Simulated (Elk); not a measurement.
**Where the states of Mg lie**

```xyz
3
Lattice="1.5927 0.9195 7.6999 -1.5927 0.9195 7.6999 0.0000 -1.8391 7.6999" Properties=species:S:1:pos:R:3 pbc="T T T"
Mg    0.0000    0.0000    0.0000
Mg    0.0000    0.0000    5.1266
Mg    0.0000    0.0000   17.9730
```

Structure from Materials Project entry mp-1094122 (possibly hypothetical), not relaxed further.

The calculation used Elk 11.2.3 with local patches, DFT, PBE, all-electron APW+lo, Dirac cores, scalar-relativistic bands.

Settings: a Γ-centred 10×10×10 k mesh, Fermi–Dirac smearing of 0.0544 eV, R·Kmax = 8 on the mean sphere radius, lmax = 10, no spin polarisation; local orbitals for empty d or f shells were added to the species files; no run of a second program bears this one out, and levels, gaps and moments can depend on Elk's basis and start.

States per eV and cell, averaged over 0.6 eV, from -5.5 to 3.5 eV, with energies (bin centres) from the Fermi level; empty bins are left out. The partial columns, the largest 4 alone, are parts inside the muffin-tin spheres by angular momentum, or the part between the spheres (interstitial), summed over atoms of an element.

```csv
E (eV),total,interstitial,Mg p,Mg s,Mg d
-5.3,0.60,0.44,0.03,0.13,0.00
-4.8,0.70,0.52,0.04,0.14,0.00
-4.2,0.80,0.59,0.05,0.14,0.00
-3.6,0.90,0.67,0.07,0.15,0.01
-3.0,1.10,0.82,0.10,0.16,0.01
-2.4,1.19,0.89,0.13,0.16,0.01
-1.9,1.22,0.92,0.15,0.14,0.02
-1.3,1.07,0.81,0.15,0.09,0.02
-0.7,1.22,0.93,0.18,0.09,0.02
-0.1,1.11,0.83,0.15,0.09,0.03
0.5,1.30,0.97,0.15,0.14,0.04
1.0,1.56,1.17,0.20,0.14,0.06
1.6,1.33,0.99,0.17,0.10,0.06
2.2,1.51,1.13,0.19,0.12,0.07
2.8,1.49,1.10,0.19,0.12,0.08
3.3,1.63,1.20,0.21,0.13,0.09
```

(1) Which of the resolved shells contributes most within 0.3 eV of the Fermi level?

Answers

(1) Mg p, with 13 % of all states there; Mg s follows with 10 %.

Run time: the Elk run behind this (3 atoms in its input) needed 6.5 min of wall time on one thread of Arm Neoverse V1. Command: `OMP_NUM_THREADS=1 elk`. The host was shared with other jobs, which can slow a run.
